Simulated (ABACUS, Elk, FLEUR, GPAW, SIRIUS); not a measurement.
# Fitting the PBEsol energy curve of ZnSe

The structure is cubic, space group F-43m (No. 216). The conventional cell has a = 5.668 Å, b = 5.668 Å, c = 5.668 Å, α = 90.00°, β = 90.00°, γ = 90.00°. Around Se (site symmetry -43m) lie 4 Zn at 2.45 Å. Zn (site symmetry -43m) has 4 Se at 2.45 Å as nearest neighbours.

The cell was scaled at fixed shape and fractions and run with SIRIUS, all-electron FP-LAPW, apw+lo standard; PBEsol, k mesh 8 × 8 × 8 on the cell of 2 atoms, fermi-dirac occupations of 0.05 eV, no spin polarisation, no spin-orbit coupling. Energies are those that the program minimises, any entropy of the smearing included.

```csv
V (Å³/atom),energy over the lowest row (meV/atom)
21.3912,8.67
21.8463,2.25
22.3015,0.00
22.7566,1.78
23.2117,6.44
23.6669,?
24.1220,25.22
```

Fit the third-order Birch-Murnaghan form, give V0, B0 and B′, and predict the energy left open.

With y = (V0/V)^(2/3), E = E0 + (9 V0 B0/16) [(y - 1)³ B′ + (y - 1)² (6 - 4y)]. Least squares through the rows shown give V0 = 22.3332 Å³/atom, E0 = 0.06 meV, B0 = 64.33 GPa (1 eV/Å³ = 160.218 GPa) and B′ = 4.23, with a largest miss of 0.16 meV, so B0 and B′ are loose. At V = 23.6669 the form with these constants gives 14.51 meV; the run gave 14.50 meV an atom. Other set-ups at this level, from all their volumes (Å³/atom, GPa): ABACUS, PseudoDojo NC SR 0.4.1 PBEsol standard, plane waves: V0 22.333, B0 65.17; Elk, all-electron APW+lo, large basis: V0 22.355, B0 65.11; FLEUR, all-electron, FLAPW: V0 22.349, B0 65.28; GPAW, PAW data sets generated for this functional: V0 22.349, B0 65.44. Measured volume: 22.77 Å³/atom at 300 K (a printed reference work), so the fit lies -1.9 % from it. The runs are for a static lattice.

Wall times with 2 atoms in the input, where recorded: PBEsol equation of state in GPAW, 93 s on one thread, on AMD EPYC 7R43 (Zen 3) or Arm Neoverse V2. The hosts were shared with other jobs.
